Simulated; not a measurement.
## Structure relaxation of HfF4

Theory: DFT PBE, scalar-relativistic, plane waves, PAW.

The start is a database structure of HfF4, space group C2/c (No. 15).

Input of the last, converged step (default PAW datasets):

```yaml
crystal:
  lattice:
    - [5.9446637545, -5.0010513302, 0.0]
    - [5.9446637545, 5.0010513302, 0.0]
    - [-4.5457543626, 0.0, 6.2945883848]
  atoms:
    - { symbol: Hf, position: [0.786033136, 0.213966864, 0.25] }
    - { symbol: Hf, position: [0.213966864, 0.786033136, 0.75] }
    - { symbol: Hf, position: [0.634304059, 0.7762396604, 0.3331658178] }
    - { symbol: Hf, position: [0.2237603396, 0.365695941, 0.1668341822] }
    - { symbol: Hf, position: [0.365695941, 0.2237603396, 0.6668341822] }
    - { symbol: Hf, position: [0.7762396604, 0.634304059, 0.8331658178] }
    - { symbol: F, position: [0.7413297097, 0.6823838716, 0.1064397299] }
    - { symbol: F, position: [0.3176161284, 0.2586702903, 0.3935602701] }
    - { symbol: F, position: [0.2586702903, 0.3176161284, 0.8935602701] }
    - { symbol: F, position: [0.6823838716, 0.7413297097, 0.6064397299] }
    - { symbol: F, position: [0.5980917042, 0.1850987156, 0.9239392816] }
    - { symbol: F, position: [0.8149012844, 0.4019082958, 0.5760607184] }
    - { symbol: F, position: [0.6052622354, 0.3947377646, 0.75] }
    - { symbol: F, position: [0.3947377646, 0.6052622354, 0.25] }
    - { symbol: F, position: [0.497376039, 0.740181293, 0.783712273] }
    - { symbol: F, position: [0.259818707, 0.502623961, 0.716287727] }
    - { symbol: F, position: [0.502623961, 0.259818707, 0.216287727] }
    - { symbol: F, position: [0.740181293, 0.497376039, 0.283712273] }
    - { symbol: F, position: [0.2758406423, 0.9704641512, 0.6497638564] }
    - { symbol: F, position: [0.0295358488, 0.7241593577, 0.8502361436] }
    - { symbol: F, position: [0.7241593577, 0.0295358488, 0.3502361436] }
    - { symbol: F, position: [0.9704641512, 0.2758406423, 0.1497638564] }
    - { symbol: F, position: [0.5, 0.0, 0.5] }
    - { symbol: F, position: [0.0, 0.5, 0.0] }
    - { symbol: F, position: [0.9374402706, 0.8269798778, 0.5440955045] }
    - { symbol: F, position: [0.1730201222, 0.0625597294, 0.9559044955] }
    - { symbol: F, position: [0.0625597294, 0.1730201222, 0.4559044955] }
    - { symbol: F, position: [0.8269798778, 0.9374402706, 0.0440955045] }
    - { symbol: F, position: [0.1850987156, 0.5980917042, 0.4239392816] }
    - { symbol: F, position: [0.4019082958, 0.8149012844, 0.0760607184] }
basis:
  ecutwfc: 420
kpoints:
  mp_grid: { grid: [4, 4, 4] }
hamiltonian:
  xc: pbe
scf:
  occupations: { method: gaussian, width: 0.02 }
output:
  forces: true
  stress: true
  eigenvalues: true
relax:
  adjacent_minimum: "off"
  f_tol: 0.01
  max_steps: 80
  cell: { stress_tol: 0.05 }
```

Launched as:

```bash
dft run input.yaml --threads 4 --pin off --max-ram 10240MiB --backend cpu --events-out ev --progress --plain --runs-dir out
```

It took 2.7 min on 4 threads of Arm Neoverse V2, on a shared host, peak memory 2.3 GiB.

The program printed at the end:

```
SCF converged after 4 iterations
Free energy (F): -113773.725215 eV
Harris-Foulkes:  -113773.725215 eV  (|F-HF|=1.46e-10)
Internal energy: -113773.725215 eV  (E = F + TS)
E sigma→0 (E₀):  -113773.725215 eV
Fermi energy:    8.335107 eV
--- Per-component energies (eV) ---
  E_band       = -2037.627635
  E_kinetic    = 7439.318980
  E_local      = -55248.690154  (includes V_loc(G=0)·N_el)
  E_nonlocal   = -5695.629069
  E_hartree    = 24253.013910
  E_xc         = -3697.843785
  E_vxc        = -4029.150789  (∫ρ·V_xc dr)
  E_paw        = -46366.149674  (= ΣΔE_a)
  E_vpaw       = 6990.444756  (= ΣTr[D̂ρ^β])
  E_aug_tail   = 0.049997  (compensation charges beyond the density's cutoff)
  E_ewald      = -34457.795419
  E_smearing   =  0.000000  (= −TS)
  E_closure    = 0.000000  (closes the sum)
  Σ components = -113773.725215   (vs F -113773.725215, Δ=0.00e0)
--- Forces (eV/Å), atoms counted from 1 ---
  atom   1  Hf     0.00000000    -0.00976848     0.00000000
  atom   2  Hf     0.00000000     0.00976848     0.00000000
  atom   3  Hf    -0.00011263     0.00269604    -0.00492049
  atom   4  Hf     0.00011263     0.00269604     0.00492049
  atom   5  Hf     0.00011263    -0.00269604     0.00492049
  atom   6  Hf    -0.00011263    -0.00269604    -0.00492049
  atom   7  F      0.00003674     0.00018818     0.00088523
  atom   8  F     -0.00003674     0.00018818    -0.00088523
  atom   9  F     -0.00003674    -0.00018818    -0.00088523
  atom  10  F      0.00003674    -0.00018818     0.00088523
  atom  11  F      0.00074413     0.00278785    -0.00460303
  atom  12  F     -0.00074413     0.00278785     0.00460303
  atom  13  F      0.00000000    -0.00041920     0.00000000
  atom  14  F      0.00000000     0.00041920     0.00000000
  atom  15  F      0.00007463    -0.00057086     0.00032488
  atom  16  F     -0.00007463    -0.00057086    -0.00032488
  atom  17  F     -0.00007463     0.00057086    -0.00032488
  atom  18  F      0.00007463     0.00057086     0.00032488
  atom  19  F      0.00038615    -0.00054927    -0.00054586
  atom  20  F     -0.00038615    -0.00054927     0.00054586
  atom  21  F     -0.00038615     0.00054927     0.00054586
  atom  22  F      0.00038615     0.00054927    -0.00054586
  atom  23  F      0.00000000     0.00000000     0.00000000
  atom  24  F      0.00000000     0.00000000     0.00000000
  atom  25  F      0.00212432    -0.00478382     0.00303029
  atom  26  F     -0.00212432    -0.00478382    -0.00303029
  atom  27  F     -0.00212432     0.00478382    -0.00303029
  atom  28  F      0.00212432     0.00478382     0.00303029
  atom  29  F      0.00074413    -0.00278785    -0.00460303
  atom  30  F     -0.00074413    -0.00278785     0.00460303
  max |Σ_I F_I| component: 5.42e-19 eV/Å
--- Stress (GPa, compression-positive) ---
        0.005931       0.000000      -0.003383
        0.000000      -0.006022       0.000000
       -0.003383       0.000000      -0.004022
  P = ⅓ Tr σ = -0.0014 GPa (-0.014 kbar)
--- Relaxed structure (3 steps of the walk, 3 accepted, 1 SCFs on fresh bases) ---
  F+E_penalty+E_count = -113773.72521520 eV   max|allowed force component| = 9.768e-3 eV/Å   (the final SCF, on the basis selected at the relaxed cell)
  cell:  # Å, volume = 374.1263 Å³
    - [5.943900, -5.001219, -0.000889]
    - [5.943900, 5.001219, -0.000889]
    - [-4.546112, 0.000000, 6.293434]
  atoms:
    - { symbol: Hf, position: [0.786035, 0.213965, 0.25] }
    - { symbol: Hf, position: [0.213965, 0.786035, 0.750000] }
    - { symbol: Hf, position: [0.634003, 0.776162, 0.332942] }
    - { symbol: Hf, position: [0.223838, 0.365997, 0.167058] }
    - { symbol: Hf, position: [0.365997, 0.223838, 0.667058] }
    - { symbol: Hf, position: [0.776162, 0.634003, 0.832942] }
    - { symbol: F, position: [0.741347, 0.682309, 0.106426] }
    - { symbol: F, position: [0.317691, 0.258653, 0.393574] }
    - { symbol: F, position: [0.258653, 0.317691, 0.893574] }
    - { symbol: F, position: [0.682309, 0.741347, 0.606426] }
    - { symbol: F, position: [0.598096, 0.185139, 0.924021] }
    - { symbol: F, position: [0.814861, 0.401904, 0.575979] }
    - { symbol: F, position: [0.605365, 0.394635, 0.750000] }
    - { symbol: F, position: [0.394635, 0.605365, 0.25] }
    - { symbol: F, position: [0.497381, 0.740143, 0.783671] }
    - { symbol: F, position: [0.259857, 0.502619, 0.716329] }
    - { symbol: F, position: [0.502619, 0.259857, 0.216329] }
    - { symbol: F, position: [0.740143, 0.497381, 0.283671] }
    - { symbol: F, position: [0.275852, 0.970529, 0.649806] }
    - { symbol: F, position: [0.029471, 0.724148, 0.850194] }
    - { symbol: F, position: [0.724148, 0.029471, 0.350194] }
    - { symbol: F, position: [0.970529, 0.275852, 0.149806] }
    - { symbol: F, position: [0.500000, 0.000000, 0.5] }
    - { symbol: F, position: [0.000000, 0.500000, 0.0] }
    - { symbol: F, position: [0.937400, 0.826930, 0.544102] }
    - { symbol: F, position: [0.173070, 0.062600, 0.955898] }
    - { symbol: F, position: [0.062600, 0.173070, 0.455898] }
    - { symbol: F, position: [0.826930, 0.937400, 0.044102] }
    - { symbol: F, position: [0.185139, 0.598096, 0.424021] }
    - { symbol: F, position: [0.401904, 0.814861, 0.075979] }
```

Total energies depend on the potentials used, so only differences within one code and one set of settings carry meaning.

The result has space group C2/c (No. 15). Hf on Wyckoff site e (2 atoms of the primitive cell) is coordinated by 8 F at 2.08–2.21 Å; around Hf on Wyckoff site f (4 atoms of the primitive cell) lie 8 F at 2.07–2.16 Å; F on Wyckoff site f (4 atoms of the primitive cell) has 2 Hf at 2.07–2.12 Å; around F on Wyckoff site f (4 atoms of the primitive cell) lie 2 Hf at 2.11–2.21 Å and 8 F at 2.49–2.71 Å.

Against the elements it lies at -3.710 eV/atom. Energies over the elements count from the elements' standard structures at the same level (F₂ as a molecule), with no empirical corrections.

Spin–orbit coupling is left out.

Symmetry constrained the relaxation, so the result can be a saddle point.